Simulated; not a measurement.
CrWN2:

```
W Cr N
1.0
     1.42846    0.82472    5.32955
    -1.42846    0.82472    5.32955
     0.00000   -1.64944    5.32955
W Cr N
1 1 2
Direct
  0.00161 0.00161 0.00161
  0.16791 0.16791 0.16791
  0.75263 0.75263 0.75263
  0.58305 0.58305 0.58305
```

The cell comes from a database or a generator and needn't be the stable form of this composition.

Base run:

* Program: an electronic-structure code
* Functional: PBEsol
* Potentials or basis: built-in PAW
* Cutoff: 420 eV (not typed: the program's choice for these potentials)
* k mesh: 9 × 9 × 9
* Occupations: fermi-dirac, width 0.05 eV
* Spin: collinear spin, ferromagnetic start
* Starting moments: [0.0, 0.8, 0.0, 0.0] μB
* Fixed moment: 0.8 μB

Its results: pressure -12.2 GPa; site moments W +0.01; Cr +0.68; N -0.00, +0.01 μB; largest force 0.195 eV/Å.

Q: After a change of settings the same cell gave: pressure 14.9 GPa; site moments W +0.41; Cr +2.89; N +0.08, +0.13 μB; largest force 0.949 eV/Å. Which change was it?
A. fixed moment from 0.8 μB to 1.5 μB; moments at the start from [0.0, 0.8, 0.0, 0.0] to [0.0, 1.5, 0.0, 0.0]
B. fixed moment from 0.8 μB to 3.8 μB; moments at the start from [0.0, 0.8, 0.0, 0.0] to [0.0, 3.8, 0.0, 0.0]
C. fixed moment from 0.8 μB to 4.5 μB; moments at the start from [0.0, 0.8, 0.0, 0.0] to [0.0, 4.5, 0.0, 0.0]
D. fixed moment from 0.8 μB to 2.2 μB; moments at the start from [0.0, 0.8, 0.0, 0.0] to [0.0, 2.2, 0.0, 0.0]

A: C.

Caveats: the total moment is fixed, so each spin has its own Fermi level; a cell with one magnetic atom can't hold antiferromagnetic order, which such compounds often take; the PAW data sets come from PBE, with cores solved anew for the run's functional, which leaves a small shift of forces and pressure; the thresholds are loose for stress.

Cost: 7 timed runs behind this (PBEsol single point; inputs of 4 atoms) needed 4.8 to 8.1 s of wall time each (median 6.2 s), on 2 threads of Intel Xeon 6975P-C (Granite Rapids). Launch command: `dft run input.yaml --threads 2 --pin off --max-ram 5632MiB --backend cpu --events-out ev --progress --plain --runs-dir out`. The hosts were shared, and the program was a development build.
